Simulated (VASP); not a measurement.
Runs of VASP 6.6.1 on In2Au. It takes space group Fm-3m (No. 225, cubic). The conventional cell has a = 6.502 Å, b = 6.502 Å, c = 6.502 Å, α = 90.00°, β = 90.00°, γ = 90.00°. Au (site symmetry m-3m) has 8 In at 2.82 Å as nearest neighbours. In (site symmetry -43m) is surrounded by 4 Au at 2.82 Å. 

```csv
task,level,potentials or basis,spin,cell,k mesh,cutoff (eV),smearing,gap on the mesh (eV),pressure (GPa),relaxed volume (Å³/atom)
band structure,PBE,"VASP PAW PBE potentials, release 64 (Au, In_d)",off,as given,7 × 7 × 7,520,fermi-dirac 0.05 eV,-,6.0,-
band structure,LDA,"VASP PAW LDA potentials, release 64 (Au, In_d)","SOC, no magnetisation",as given,5 × 5 × 5,520,fermi-dirac 0.05 eV,-,-1.2,-
relaxation of cell and atoms,LDA,"VASP PAW LDA potentials, release 64 (Au, In_d)",off,relaxed,7 × 7 × 7,600,fermi-dirac 0.05 eV,none,0.0,(a)
band structure,PBEsol,"VASP PAW PBE potentials, release 64 (Au, In_d)",off,as given,7 × 7 × 7,520,fermi-dirac 0.05 eV,-,(c),-
single point,PBE,"VASP PAW PBE potentials, release 64 (Au, In_d)",off,as given,7 × 7 × 7,520,gaussian 0.011 eV,none,5.6,-
relaxation of cell and atoms,PBE,"VASP PAW PBE potentials, release 64 (Au, In_d)",off,relaxed,7 × 7 × 7,600,fermi-dirac 0.05 eV,none,0.0,25.13
single point,PBE,"VASP PAW PBE potentials, release 64 (Au, In_d)",off,as given,7 × 7 × 7,520,gaussian 0.023 eV,none,5.6,-
single point,PBE,"VASP PAW PBE potentials, release 64 (Au, In_d)",off,as given,7 × 7 × 7,520,gaussian 0.021 eV,none,5.6,-
band structure,LDA,"VASP PAW LDA potentials, release 64 (Au, In_d)",off,as given,7 × 7 × 7,520,fermi-dirac 0.05 eV,-,-0.7,-
band structure,PBE,"VASP PAW PBE potentials, release 64 (Au, In_d)","SOC, no magnetisation",as given,5 × 5 × 5,520,fermi-dirac 0.05 eV,-,(b),-
relaxation of cell and atoms,PBEsol,"VASP PAW PBE potentials, release 64 (Au, In_d)",off,relaxed,7 × 7 × 7,600,fermi-dirac 0.05 eV,none,0.0,23.45
```

Problem. Estimate the missing entries.

Solution. (a) 22.63; (b) 5.4; (c) 1.4.

Caveats: spin-orbit coupling is left out, which moves the levels of the heavy elements (some runs); the PAW data sets were made with another functional, which shifts forces and pressure a little (some runs).

A k mesh can miss the band edges, and rows without SOC leave out spin-orbit coupling on Au, In.

A gap of «none» marks a metal or a gap under the smearing width.

Time and hardware: 11 timed runs behind this (inputs of 3 atoms) took 24 s to 9.8 min of wall time each (median 79 s), on one MPI rank of various AMD EPYC and Intel Xeon processors. For example: PBE single point (3 runs), 24 to 45 s each; PBEsol cell relaxation, 75 s; PBE cell relaxation, 79 s; PBE band structure, 81 s; PBEsol band structure, 2.3 min; PBE band structure with spin-orbit coupling, 9.8 min. Launch command of the longest: `mpirun -np 1 vasp_ncl > vasp.out`. This isn't a like-for-like benchmark. The hosts were shared with other jobs.
